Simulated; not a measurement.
## LuBi under changes of volume

One of the cells (29.848 Å³/atom); the others are scaled copies at fixed shape and fractional positions:

```
Bi Lu
1.0
     0.00000    3.10197    3.10197
     3.10197    0.00000    3.10197
     3.10197    3.10197    0.00000
Bi Lu
1 1
Direct
  0.00000 0.00000 0.00000
  0.50000 0.50000 0.50000
```

The cell comes from a database or a generator and needn't be the stable form of this composition.

```yaml
Program: an electronic-structure code
Functional: LDA
Potentials_or_basis: all-electron LAPW, scalar-relativistic
Cutoff: 216 eV (chosen from the basis error)
Basis_error_allowed: 0.001 eV/atom
k_mesh: 8 × 8 × 8
Occupations: fermi-dirac, width 0.05 eV
Spin: no spin polarisation
```

```tsv
volume (Å³/atom)	energy over the lowest point (meV/atom)	pressure (GPa)
28.057	0.00	-0.5
28.654	4.06	-1.8
29.251	12.72	-2.9
29.848	25.48	-3.9
30.445	41.91	-4.9
31.042	61.63	-5.7
31.639	?	?
```

What does the run at 31.639 Å³/atom give?

Energy over the lowest point 84.27 meV/atom; pressure -6.4 GPa.

Worked out: A Birch-Murnaghan fit of order 3 (a polynomial in V^(-2/3)) to the other rows has its minimum at 27.88 Å³/atom, just outside them, with B0 = V·E''(V) = 67 GPa and B' = 4.2. It gives 84.28 meV/atom at 31.639 Å³/atom, against the run's 84.27, and -dE/dV = -6.4 GPa, against -6.4.

Energies are extrapolated to zero smearing.

Time and hardware: 7 timed runs behind this (LDA single point; inputs of 2 atoms) took 7.5 to 11 s of wall time each (median 9.2 s), on one thread of Intel Xeon 6975P-C (Granite Rapids). Launch command: `dft run input.yaml --threads 1 --pin off --max-ram 3072MiB --backend cpu --events-out ev --progress --plain --runs-dir out`. The hosts were shared, so the times are rough. The program was a development build.
